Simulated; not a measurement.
TiCdO3:

```
Cd Ti O
1.0
     3.88698    0.00000    0.00000
     0.00000    3.88698    0.00000
     0.00000    0.00000    3.88698
Cd Ti O
1 1 3
Direct
  0.00000 0.00000 0.00000
  0.50000 0.50000 0.50000
  0.00000 0.50000 0.50000
  0.50000 0.00000 0.50000
  0.50000 0.50000 0.00000
```

The cell comes from a database or a generator and needn't be the stable form of this composition.

A run of the program on this cell left the log below. Logs are shortened: lines on timing, memory, paths and dates and some standing lists are left out, and cuts for length are marked.

```text
Warning: RAYON_NUM_THREADS=2 ignored (pool sized by the plan → 2); use --threads N
Engine: dft, x86_64-unknown-linux-gnu
Pseudopotentials: kind: paw
Pseudopotential: Cd, paw, valence charge 20, recommended cutoff 420 eV (normal), Cd.paw
Pseudopotential: Ti, paw, valence charge 12, recommended cutoff 420 eV (normal), Ti.paw
Pseudopotential: O, paw, valence charge 6, recommended cutoff 420 eV (normal), O.paw
Functional definition: PBE
  parameter kappa = 0.804
  parameter beta = 0.06672455060314922
  exchange = pbe_x(kappa = kappa, mu = beta*pi^2/3)
  correlation = pbe_c(beta = beta)
Crystal: 5 atoms, lattice volume = 58.727 Å³
Basis set: ecut = 420 eV, 1189 PW (Γ), exchange–correlation on 54×54×54 points (8 copies of the dense FFT grid, shifted against one another)
Bands: 30, of which v1, the nominal top of the filled ones, is band 25 counted from 1 (24 counted from 0)
Symmetry: 48 space group operations
Space group: Pm-3m (ITA 221), of the structure as read, at distance tolerance 3.9e-5 Å
k-points: 20 of 343
Non-local potential: Cd, projectors of the file, l = 0: 3, l = 1: 2, l = 2: 2, l = 3: 1
Non-local potential: Ti, projectors of the file, l = 0: 3, l = 1: 2, l = 2: 3, l = 3: 1
Non-local potential: O, projectors of the file, l = 0: 2, l = 1: 2, l = 2: 1
PAW form: soft (Blöchl's): semilocal exchange-correlation on the pseudo side does not see the compensation charge
PAW one-centre angular grid: Cd, 590 points (default); XC on 64 Gauss nodes
PAW one-centre angular grid: Ti, 590 points (default); XC on 64 Gauss nodes
PAW one-centre angular grid: O, 110 points (default); XC on 64 Gauss nodes
Initial density: superposition of atomic densities (neutral atoms: chi_scale 0, normalization atom), corrected by the library's trained network
Initial wavefunctions: pseudopotential atomic-orbital guess
Functional: x = pbe(κ = 0.804, μ = 0.2195149727645171), c = pbe(β = 0.06672455060314922)
SCF iter   1: F=—  HF=-12459.357241 eV  |F-HF|=—  |Δ(HF+E_count)|=         —  Δρ=3.89e-3  dr2=1.28e-2  ethr=1.77e-3  ⟨swp⟩=4.9  Hψ=2025  notcnv=0
preconditioner: auto → Resta (q_TF=auto, 2.656 Å⁻¹)  ε∞=8.7  [insulator: Δε(μ)=0.770 eV  Ē_g=10.158 eV  σ=0.050 eV  W_gap=0.72  n_scr=18 (ndim 8)  ℏωp=28.3 eV  f_vac=0.000  D(μ)=0.11/eV (n_scr^D=0)  ε∞_Penn≈8.7]
SCF iter   2: F=—  HF=-12459.356041 eV  |F-HF|=—  |Δ(HF+E_count)|=   1.20e-3  Δρ=1.66e-3  dr2=4.10e-3  ethr=2.57e-5  ⟨swp⟩=2.1  Hψ=962  notcnv=0  defer=2
SCF iter   3: F=—  HF=-12459.355006 eV  |F-HF|=—  |Δ(HF+E_count)|=   1.03e-3  Δρ=5.92e-4  dr2=6.10e-4  ethr=8.19e-6  ⟨swp⟩=2.2  Hψ=742  notcnv=0  defer=2
SCF iter   4: F=—  HF=-12459.354797 eV  |F-HF|=—  |Δ(HF+E_count)|=   2.09e-4  Δρ=1.30e-4  dr2=7.13e-6  ethr=1.22e-6  ⟨swp⟩=2.1  Hψ=831  notcnv=0  defer=2
SCF iter   5: F=—  HF=-12459.354198 eV  |F-HF|=—  |Δ(HF+E_count)|=   5.99e-4  Δρ=3.74e-5  dr2=4.24e-7  ethr=1.43e-8  ⟨swp⟩=2.0  Hψ=1002  notcnv=0  defer=2
SCF iter   6: F=-12459.354198 eV  HF=-12459.354198 eV  |F-HF|=1.19e-8  |Δ(HF+E_count)|=   9.53e-8  Δρ=1.24e-5  dr2=4.92e-8  ethr=2.00e-10  ⟨swp⟩=6.7  Hψ=2439  notcnv=0
SCF 1 converged in 6 iterations: F = -12459.354198 eV  dr2 = 4.92e-8
  greatest PAW one-centre occupation: 1.000 electrons in one spin orbital (limit 2), on the Cd atom at site 0 (counted from 0), in its partial waves of l = 1
SCF converged after 6 iterations
Free energy (F): -12459.354198 eV
Harris-Foulkes:  -12459.354198 eV  (|F-HF|=1.19e-8)
Internal energy: -12459.352641 eV  (E = F + TS)
E sigma→0 (E₀):  -12459.353420 eV
Entropy (-TS):   -0.001558 eV (-0.312 meV/atom)
Fermi energy:    10.711183 eV
--- Per-component energies (eV) ---
  E_band       = -579.764286
  E_kinetic    = 1301.260749
  E_local      = -4613.503387  (includes V_loc(G=0)·N_el)
  E_nonlocal   = 182.384246
  E_hartree    = 1996.789882
  E_xc         = -495.267885
  E_vxc        = -625.613957  (∫ρ·V_xc dr)
  E_paw        = -5604.722846  (= ΣΔE_a)
  E_vpaw       = -817.869120  (= ΣTr[D̂ρ^β])
  E_aug_tail   = 0.007548  (compensation charges beyond the density's cutoff)
  E_ewald      = -5226.300946
  E_smearing   = -0.001558  (= −TS)
  E_closure    = 0.000000  (closes the sum)
  Σ components = -12459.354198   (vs F -12459.354198, Δ=0.00e0)
--- Forces (eV/Å), atoms counted from 1 ---
  atom   1  Cd    -0.00000000     0.00000000    -0.00000000
  atom   2  Ti    -0.00000000     0.00000000     0.00000000
  atom   3  O      0.00000000     0.00000000     0.00000000
  atom   4  O     -0.00000000    -0.00000000    -0.00000000
  atom   5  O      0.00000000    -0.00000000     0.00000000
  max |Σ_I F_I| component: 1.87e-29 eV/Å
--- Stress (GPa, compression-positive) ---
       -0.802900       0.000000       0.000000
        0.000000      -0.802900       0.000000
        0.000000       0.000000      -0.802900
  P = ⅓ Tr σ = -0.8029 GPa (-8.029 kbar)
--- Band table (eV; the first three rows and the last of 20) ---
  k-point 0: bands = ["-90.9274", "-52.0116", "-52.0116", "-52.0116", "-45.9515", "-22.2093", "-22.2093", "-22.2093", "-7.1394", "-5.9907", "-5.9907", "3.1380", "3.1380", "3.2101", "3.2101", "3.2101", "7.1936", "7.1936", "7.1936", "9.3907", "9.3907", "9.3907", "9.9505", "9.9505", "9.9505", "10.5750", "12.5978", "12.5978", "12.5978", "14.8714"]
  k-point 1: bands = ["-90.9274", "-52.0117", "-52.0115", "-52.0115", "-45.9512", "-22.2234", "-22.2087", "-22.2087", "-7.0516", "-5.9817", "-5.9485", "3.0999", "3.1650", "3.1695", "3.1695", "3.2128", "6.8944", "7.2781", "7.2781", "9.0099", "9.2098", "9.2098", "9.3836", "9.8751", "9.8751", "11.3675", "12.5957", "12.9861", "12.9861", "14.8720"]
  k-point 2: bands = ["-90.9274", "-52.0120", "-52.0115", "-52.0115", "-45.9506", "-22.2549", "-22.2075", "-22.2075", "-6.8598", "-5.9612", "-5.8373", "3.0148", "3.0827", "3.0827", "3.2189", "3.2264", "6.3867", "7.4889", "7.4889", "7.6982", "8.7466", "8.7466", "9.3668", "9.8884", "9.8884", "12.5909", "12.6355", "13.7250", "13.7250", "14.8731"]
  k-point 19: bands = ["-90.9274", "-52.0121", "-52.0121", "-52.0121", "-45.9476", "-22.2734", "-22.2733", "-22.2733", "-5.6878", "-5.6228", "-5.6228", "3.2288", "3.2432", "3.2432", "3.2984", "3.2984", "5.7409", "5.8468", "5.8468", "6.0468", "6.3436", "6.3436", "10.4552", "10.4552", "10.4676", "12.0422", "14.7438", "14.7840", "14.7840", "18.7512"]
```

Q: Write the input and the command behind it.

A: Single point with PBE, no spin polarisation. The files as run (others can give the same):

input.yaml
```yaml
crystal:
  lattice:
    - [3.886978, 0.0, 0.0]
    - [0.0, 3.886978, 0.0]
    - [0.0, 0.0, 3.886978]
  atoms:
    - { symbol: Cd, position: [0.0, 0.0, 0.0] }
    - { symbol: Ti, position: [0.5, 0.5, 0.5] }
    - { symbol: O, position: [0.0, 0.5, 0.5] }
    - { symbol: O, position: [0.5, 0.0, 0.5] }
    - { symbol: O, position: [0.5, 0.5, 0.0] }
hamiltonian:
  xc: pbe
  pseudopotentials: { kind: paw }
kpoints:
  mp_grid: { grid: [7, 7, 7] }
scf:
  occupations: { method: fermi_dirac, width: 0.05 }
output:
  forces: true
  stress: true
  eigenvalues: true
```

Potentials or basis: built-in PAW.
Command:
```bash
$ dft run input.yaml --threads 2 --pin off --max-ram 5120MiB --backend cpu --events-out ev --progress --plain --runs-dir out
```

Caveat: the pressure holds a Pulay correction of +0.6 GPa for the finite cutoff; semilocal functionals often make such compounds metallic where correlation or magnetic order opens a gap, which also shifts bond lengths.

The PBE single point behind this (5 atoms in its input) needed 2.4 s of wall time on 2 threads of Intel Xeon at 2.5 GHz (Skylake/Cascade Lake), with a peak memory of 0.38 GiB. The host was shared, so the time is rough. The program was a development build.
